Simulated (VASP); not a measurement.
# Si (Fd-3m) in VASP: notebook

The runs below take Si through single point, with PBE.

Everything below comes from runs of VASP 6.6.1. Logs are shortened: lines on timing, memory, paths and dates and some standing lists are left out, and cuts for length are marked.

### Step 1. The undisturbed crystal

The structure is cubic, space group Fd-3m (No. 227). Conventional cell: a = 5.444 Å, b = 5.444 Å, c = 5.444 Å, α = 90.00°, β = 90.00°, γ = 90.00°. Around Si (site symmetry -43m) lie 4 Si at 2.36 Å.

### Step 2. Single point, PBE (grid = ENCUT=600 dk=0.35 cell=3x3x2 ISMEAR=0 SIGMA=0.05 LREAL=Auto EDIFF=1e-06)

The input, INCAR:

```
SYSTEM = Si
  PREC = Accurate
  ENCUT = 600
  EDIFF = 1E-6
  ISMEAR = 0
  SIGMA = 0.05
  LREAL = Auto
  LASPH = .True.
  NELM = 120
  ALGO = Fast
  ISIF = 2
  LWAVE = .False.
  LCHARG = .False.
  GGA = PE
  NBANDS = 84
  NCORE = 1
  KPAR = 2
```

The input, KPOINTS:

```
regular mesh
0
Gamma
  2 2 3
  0 0 0
```

The input, POSCAR:

```
Si
1.0
    0.0000000000      8.1655535595      8.1655535595
    8.1655535595      0.0000000000      8.1655535595
    5.4437023730      5.4437023730      0.0000000000
Si
36
Direct
    0.1666666667      0.1666666667      0.2500000000
    0.1666666667      0.1666666667      0.7500000000
    0.1666666667      0.5000000000      0.2500000000
    0.1666666667      0.5000000000      0.7500000000
    0.1666666667      0.8333333333      0.2500000000
    0.1666666667      0.8333333333      0.7500000000
    0.5000000000      0.1666666667      0.2500000000
    0.5000000000      0.1666666667      0.7500000000
    0.5000000000      0.5000000000      0.2500000000
    0.5000000000      0.5000000000      0.7500000000
    0.5000000000      0.8333333333      0.2500000000
    0.5000000000      0.8333333333      0.7500000000
    0.8333333333      0.1666666667      0.2500000000
    0.8333333333      0.1666666667      0.7500000000
    0.8333333333      0.5000000000      0.2500000000
    0.8333333333      0.5000000000      0.7500000000
    0.8333333333      0.8333333333      0.2500000000
    0.8333333333      0.8333333333      0.7500000000
    0.2500000000      0.2500000000      0.3750000000
    0.2500000000      0.2500000000      0.8750000000
    0.2500000000      0.5833333333      0.3750000000
    0.2500000000      0.5833333333      0.8750000000
    0.2500000000      0.9166666667      0.3750000000
    0.2500000000      0.9166666667      0.8750000000
    0.5833333333      0.2500000000      0.3750000000
    0.5833333333      0.2500000000      0.8750000000
    0.5833333333      0.5833333333      0.3750000000
    0.5833333333      0.5833333333      0.8750000000
    0.5833333333      0.9166666667      0.3750000000
    0.5833333333      0.9166666667      0.8750000000
    0.9166666667      0.2500000000      0.3750000000
    0.9166666667      0.2500000000      0.8750000000
    0.9166666667      0.5833333333      0.3750000000
    0.9166666667      0.5833333333      0.8750000000
    0.9166666667      0.9166666667      0.3750000000
    0.9166666667      0.9166666667      0.8750000000
```

Potentials or basis: VASP PAW PBE potentials, release 64 (Si).

On the command line:

```
> cat potpaw_PBE.64/Si/POTCAR > POTCAR
> mpirun -np 4 vasp_std > vasp.out
```

OUTCAR:

```text
SYSTEM = Si
   PREC = Accurate
   ENCUT = 600
   EDIFF = 1E-6
   ISMEAR = 0
   LREAL = Auto
   LASPH = .True.
   NELM = 120
   ISIF = 2
   GGA = PE

 Found      6 irreducible k-points:

 Following reciprocal coordinates:
            Coordinates               Weight
  0.000000  0.000000  0.000000      1.000000
  0.500000  0.000000  0.000000      2.000000
  0.500000  0.500000  0.000000      1.000000
  0.000000  0.000000  0.333333      2.000000
  0.500000  0.000000  0.333333      4.000000
  0.500000  0.500000  0.333333      2.000000
   k-points           NKPTS =      6   k-points in BZ     NKDIM =      6   number of bands    NBANDS=     84
   number of dos      NEDOS =    301   number of ions     NIONS =     36
   total plane-waves  NPLWV = 589824
   dimension x,y,z NGX =    96 NGY =   96 NGZ =   64
   dimension x,y,z NGXF=   192 NGYF=  192 NGZF=  128
   ions per type =              36
   NGX,Y,Z   is equivalent  to a cutoff of  13.82, 13.82, 13.82 a.u.
   NGXF,Y,Z  is equivalent  to a cutoff of  27.64, 27.64, 27.64 a.u.
 SYSTEM =  Si
   PREC   = accura    normal or accurate (medium, high low for compatibility)
   ISTART =      0    job   : 0-new  1-cont  2-samecut
   ICHARG =      2    charge: 1-file 2-atom 10-const
   ISPIN  =      1    spin polarized calculation?
   LNONCOLLINEAR =      F non collinear calculations
   LSORBIT =      F    spin-orbit coupling
   LASPH  =      T    aspherical Exc in radial PAW
   ENCUT  =  600.0 eV  44.10 Ry    6.64 a.u.  23.06 23.06 15.38*2*pi/ulx,y,z
   NELM   =    120;   NELMIN=  2; NELMDL= -5     # of ELM steps
   EDIFF  = 0.1E-05   stopping-criterion for ELM
   LREAL  =      T    real-space projection
   EDIFFG = 0.1E-04   stopping-criterion for IOM
   NSW    =      0    number of steps for IOM
   IBRION =     -1    ionic relax: 0-MD 1-quasi-New 2-CG
   NFREE  =      0    steps in history (QN), initial steepest desc. (CG)
   ISIF   =      2    stress and relaxation
   ISYM   =      2    0-nonsym 1-usesym 2-fastsym
   POTIM  = 0.5000    time-step for ionic-motion
   TEBEG  =    0.0;   TEEND  =   0.0 temperature during run
   PSTRESS=    0.0 pullay stress
   NELECT =     144.0000    total number of electrons
   NUPDOWN=      -1.0000    fix difference up-down
   EMIN   =  10.00;   EMAX   =-10.00  energy-range for DOS
   EFERMI =   0.00;   METHOD = LEGACY
   ISMEAR =     0;   SIGMA  =   0.05  broadening in eV -4-tet -1-fermi 0-gaus
   EFERMI_NEDOS =   21; number of points for ismear=-14 and -15
   IALGO  =     68    algorithm
   IMIX   =      4    mixing-type and parameters
     AMIX     =   0.40;   BMIX     =  1.00
     AMIX_MAG =   1.60;   BMIX_MAG =  1.00
  volume/ion in A,a.u.               =      20.16       136.08
  Fermi-wavevector in a.u.,A,eV,Ry     =   0.954766  1.804247 12.402783  0.911579
  Thomas-Fermi vector in A             =   2.083543
   LORBIT       =      0    0 simple, 1 ext, 2 COOP (PROOUT), +10 PAW based schemes
   GGA     = PE    functional components
   LHFCALC =     F    Hartree Fock is set to
   AEXX    =    0.0000 exact exchange contribution
   IVDW    =     0    specifies the selected vdW correction
   LEPSILON=     F    determine dielectric tensor
   LRPA    =     F    only Hartree local field effects (RPA)
 non-spin polarized calculation
 RMM-DIIS sequential band-by-band and
 Gauss-broadening in eV      SIGMA  =   0.05
  energy-cutoff  :      600.00
  volume of cell :      725.93
 maximum number of plane-waves:     24236
 NGX is ok and might be reduce to    96
   NGX = 47   NGY = 47   NGZ = 31

 number of electron     143.9999992 magnetization

 Free energy of the ion-electron system (eV)
  ---------------------------------------------------
  ext. energy  EPLUGINS =         0.00000000
  ---------------------------------------------------
  free energy    TOTEN  =      -194.84340572 eV

  energy without entropy =     -194.84340572  energy(sigma->0) =     -194.84340572

 E-fermi :   5.9835     XC(G=0):  -9.3760

 val. band max:        5.7617265857   @ k =   0.0000   0.0000   0.0000
 cond. band min:       6.4834295963   @ k =   0.5000   0.5000   0.0000
 fundamental gap:      0.7217030106
 Fermi energy:         5.9834860295

 k-point     1 :       0.0000    0.0000    0.0000
  band No.  band energies     occupation
      1      -6.1483      2.00000
      2      -4.7805      2.00000
      3      -4.7805      2.00000
      4      -4.7805      2.00000
      5      -4.7805      2.00000
      6      -4.2555      2.00000
[... 76 lines left out ...]
     83       7.5017      0.00000
     84       7.5050      0.00000

 k-point     2 :       0.5000    0.0000    0.0000
  band No.  band energies     occupation
      1      -5.7893      2.00000
      2      -5.7893      2.00000
      3      -4.8569      2.00000
      4      -4.8569      2.00000
      5      -4.0566      2.00000
      6      -4.0566      2.00000
[... 76 lines left out ...]
     83       7.8295      0.00000
     84       8.1373      0.00000

 k-point     3 :       0.5000    0.5000    0.0000
  band No.  band energies     occupation
      1      -5.6671      2.00000
      2      -5.6671      2.00000
      3      -5.2047      2.00000
      4      -5.2047      2.00000
      5      -4.0566      2.00000
      6      -4.0566      2.00000
[... 76 lines left out ...]
     83       7.8014      0.00000
     84       7.8078      0.00000

 k-point     4 :       0.0000    0.0000    0.3333
  band No.  band energies     occupation
      1      -5.7893      2.00000
      2      -4.8569      2.00000
      3      -4.8569      2.00000
      4      -4.8569      2.00000
      5      -4.7805      2.00000
      6      -4.7805      2.00000
[... 76 lines left out ...]
     83       7.7273      0.00000
     84       7.7461      0.00000

 k-point     5 :       0.5000    0.0000    0.3333
  band No.  band energies     occupation
      1      -5.6671      2.00000
      2      -5.2047      2.00000
      3      -5.2047      2.00000
      4      -4.8569      2.00000
      5      -4.8569      2.00000
      6      -4.0566      2.00000
[... 76 lines left out ...]
     83       8.5145      0.00000
     84       8.5465      0.00000

 k-point     6 :       0.5000    0.5000    0.3333
  band No.  band energies     occupation
      1      -5.7893      2.00000
      2      -5.2047      2.00000
      3      -4.8569      2.00000
      4      -4.8569      2.00000
      5      -4.8569      2.00000
      6      -4.0566      2.00000
[... 76 lines left out ...]
     83       8.5487      0.00000
     84       8.5945      0.00000

------------------------ aborting loop because EDIFF is reached ----------------------------------------

  FORCE on cell =-STRESS in cart. coord.  units (eV):
  Direction    XX          YY          ZZ          XY          YZ          ZX
  --------------------------------------------------------------------------------------
  -------------------------------------------------------------------------------------
  Total        5.7403773      5.7403773      5.7404918     -0.0000243      0.0000132      0.0000131
  in kB       12.6693809     12.6693809     12.6696336     -0.0000536      0.0000290      0.0000290
  external PRESSURE =      12.6694651 kB  Pullay stress =       0.0000000 kB

 VOLUME and BASIS-vectors are now :
 -----------------------------------------------------------------------------
  energy-cutoff  :      600.00
  volume of cell :      725.93
      direct lattice vectors                 reciprocal lattice vectors
     0.000000000  8.165553559  8.165553559    -0.061232836  0.061232836  0.061232836
     8.165553559  0.000000000  8.165553559     0.061232836 -0.061232836  0.061232836
     5.443702373  5.443702373  0.000000000     0.091849254  0.091849254 -0.091849254

 POSITION                                       TOTAL-FORCE (eV/Angst)
 -----------------------------------------------------------------------------------
      2.72185      2.72185      2.72185         0.000002      0.000002     -0.000000
      5.44370      5.44370      2.72185         0.000002      0.000002     -0.000000
      5.44370      2.72185      5.44370         0.000002      0.000002     -0.000000
      8.16555      5.44370      5.44370         0.000002      0.000002     -0.000000
      8.16555      2.72185      8.16555         0.000002      0.000002     -0.000000
     10.88740      5.44370      8.16555         0.000002      0.000002     -0.000000
[... 28 lines left out ...]
      9.52648      9.52648     14.97018        -0.000002     -0.000002      0.000000
     12.24833     12.24833     14.97018        -0.000002     -0.000002      0.000000
 -----------------------------------------------------------------------------------
    total drift:                                0.000000      0.000000      0.000001

  FREE ENERGIE OF THE ION-ELECTRON SYSTEM (eV)
  ---------------------------------------------------
  free  energy   TOTEN  =      -194.8434057179 eV

  energy  without entropy=     -194.8434057178  energy(sigma->0) =     -194.84340572
```

Run time: 5.8 min. Hardware: 4 MPI ranks of Intel Xeon Platinum 8559C (Emerald Rapids), shared host; peak memory 0.72 GiB.

The run converged, but some of its settings lie outside the range that counts as converged, so its numbers aren't taken as properties of the crystal.

Results:

```
Free energy            : -194.8434 eV
Pressure               : 1.3 GPa
Band gap on the k mesh : 0.72 eV
```

Caveat: an odd mesh through Γ misses points on the zone boundary, where band edges often lie.

### Step 3. Single point, PBE (grid = ENCUT=350 dk=1.6 cell=3x3x2 ISMEAR=0 SIGMA=0.05 LREAL=Auto EDIFF=1e-06)

INCAR, as its differences from that of step 2:

```diff
@@ -2,3 +2,3 @@
   PREC = Accurate
-  ENCUT = 600
+  ENCUT = 350
   EDIFF = 1E-6
@@ -15,3 +15,3 @@
   NBANDS = 84
-  NCORE = 1
-  KPAR = 2
+  NCORE = 2
+  KPAR = 1
```

The input, KPOINTS:

```
regular mesh
0
Gamma
  1 1 1
  0 0 0
```

POSCAR is that of step 2.

Potentials or basis: VASP PAW PBE potentials, release 64 (Si).

On the command line:

```
> cat potpaw_PBE.64/Si/POTCAR > POTCAR
> mpirun -np 4 vasp_std > vasp.out
```

It took 23 s on 4 MPI ranks of Intel Xeon Platinum 8559C (Emerald Rapids), shared host; peak memory 0.24 GiB.

These settings aren't checked as converged: the numbers below hold their error.

What came out:

```yaml
Free_energy: -182.0068 eV
Pressure: 3.0 GPa
Band_gap_on_the_k_mesh: 0.68 eV
```

Caveat: the k mesh is coarse (spacing up to 1.00 Å⁻¹), so the values aren't converged; the result breaks the symmetry of the cell; an odd mesh through Γ misses points on the zone boundary, where band edges often lie; the run breaks the cell's symmetry a little.

### Step 4. The reference run

An earlier run on the cell as given: functional PBE; potentials or basis VASP PAW PBE potentials, release 64 (Si); cutoff 520 eV; k mesh 8 × 8 × 8; occupations fermi-dirac, width 0.05 eV; no spin polarisation.

* Pressure: 1.3 GPa
* Band gap on the k mesh: 0.63 eV, indirect (least direct gap 2.56 eV)
